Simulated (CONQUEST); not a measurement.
# AgI under changes of volume

One of the cells (29.346 Å³/atom); the others are scaled copies at fixed shape and fractional positions:

```
I Ag
1.0
     4.36214    0.00000    0.00000
     0.00000    4.36214    0.00000
     0.00000    0.00000    6.16900
I Ag
2 2
Direct
  0.00000 0.00000 0.50000
  0.50000 0.50000 0.00000
  0.00000 0.00000 0.00000
  0.50000 0.50000 0.50000
```


| Property | Result |
| --- | --- |
| Program | CONQUEST 1.3 |
| Functional | PBEsol |
| Potentials or basis | PseudoDojo NC PBEsol, DZP, grid of 48 × 48 × 60 points |
| k mesh | 6 × 6 × 5 |
| Occupations | fermi-dirac, width 0.05 eV |
| Spin | no spin polarisation |

| volume (Å³/atom) | energy over the lowest point (meV/atom) | pressure (GPa) | gap on the mesh (eV) |
| --- | --- | --- | --- |
| 27.586 | 0.00 | -0.3 | 0.53 |
| 28.173 | 3.06 | -1.2 | 0.59 |
| 28.759 | ? | ? | ? |
| 29.346 | 16.27 | -2.3 | 0.70 |
| 29.933 | 25.70 | -2.9 | 0.75 |
| 30.520 | 37.79 | -3.6 | 0.80 |
| 31.107 | 51.28 | -3.8 | 0.84 |

Task: What does the run at 28.759 Å³/atom give?

Result: Energy over the lowest point 8.63 meV/atom; pressure -1.9 GPa; gap on the mesh 0.65 eV.

Worked out: A Birch-Murnaghan fit of order 3 (a polynomial in V^(-2/3)) to the other rows has its minimum at 27.13 Å³/atom, just outside them, with B0 = V·E''(V) = 32 GPa (rough, since the energies scatter). It gives 8.51 meV/atom at 28.759 Å³/atom, against the run's 8.63, and -dE/dV = -1.8 GPa, against -1.9. A straight line through the other rows of the gap, of slope 2.6 eV per unit of ln V, gives 0.64 eV, against the run's 0.65.

Energies are extrapolated to zero smearing.

Caveats: spin-orbit coupling is left out, which moves the levels of the heavy elements; an odd mesh through Γ misses points on the zone boundary, where band edges often lie; the basis of atomic orbitals isn't converged, which shifts pressures, moduli and gaps; the run breaks the cell's symmetry a little (some runs).

Timing: 7 timed runs behind this (PBEsol equation of state) took 35 to 41 s of wall time each (median 39 s), on one thread of Intel Xeon Platinum 8488C (Sapphire Rapids). Launch command: `OMP_NUM_THREADS=1 Conquest`. The hosts were shared with other jobs.
